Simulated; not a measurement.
YbH₂: field gradients at two levels of theory

Cell: an entry of the Crystallography Open Database (COD), ions relaxed with PBE at fixed cell.

Space group Pnma (No. 62); a = 5.8750, b = 3.5650, c = 6.7810 Å.

| site | Wyckoff | site symmetry | x | y | z |
| --- | --- | --- | --- | --- | --- |
| Yb | 4c | .m. | 0.2418 | 0.2500 | 0.1111 |
| H5 | 4c | .m. | 0.9709 | 0.2500 | 0.6777 |
| H9 | 4c | .m. | 0.3580 | 0.2500 | 0.4289 |

One atom of each set is listed.

First run. Method: Kohn–Sham DFT, PBE, plane waves and PAW, scalar-relativistic, 420 eV cutoff, Γ-centred 5×8×4 k-points, Fermi–Dirac smearing 0.02 eV.

```json
{"site": "Yb", "V_zz (10²¹ V/m²)": "-5.90", "η": "0.72"}
{"site": "H5", "V_zz (10²¹ V/m²)": "-0.043", "η": "0.59"}
{"site": "H9", "V_zz (10²¹ V/m²)": "0.10", "η": "0.83"}
```

Second run. The same atoms and settings, except that the functional is r2SCAN and the cutoff is 500 eV.

Question: What does the second run give?

Answer: 

```csv
site,V_zz,η,change of V_zz
Yb,-6.08,0.79,-0.18
H5,-0.042,0.56,0.00
H9,0.10,0.84,0.00
```

The largest change of V_zz is on Yb, from -5.90 to -6.08. In per cent, |V_zz| changes by +3 on Yb (all sites that start above 0.5).

Without spin–orbit coupling the gradients at and beside Yb can be off by some per cent, at some sites by more.
For the first run: With a gap of 0.3 eV on this mesh, small gradients can still move by 0.1 × 10²¹ V/m² or more as the k-mesh gets denser.
For the second run: With a gap of 0.4 eV on this mesh, small gradients can still move by 0.1 × 10²¹ V/m² or more as the k-mesh gets denser.

Two timed runs behind this (inputs of 12 atoms) took 2.1 min of wall time each, on one thread of Arm Neoverse V1. Launch command: `dft run input.yaml --threads 1 --pin off --max-ram 2560MiB --backend cpu --events-out ev --progress --plain --runs-dir out`. The hosts were shared with other jobs. The program was a development build.
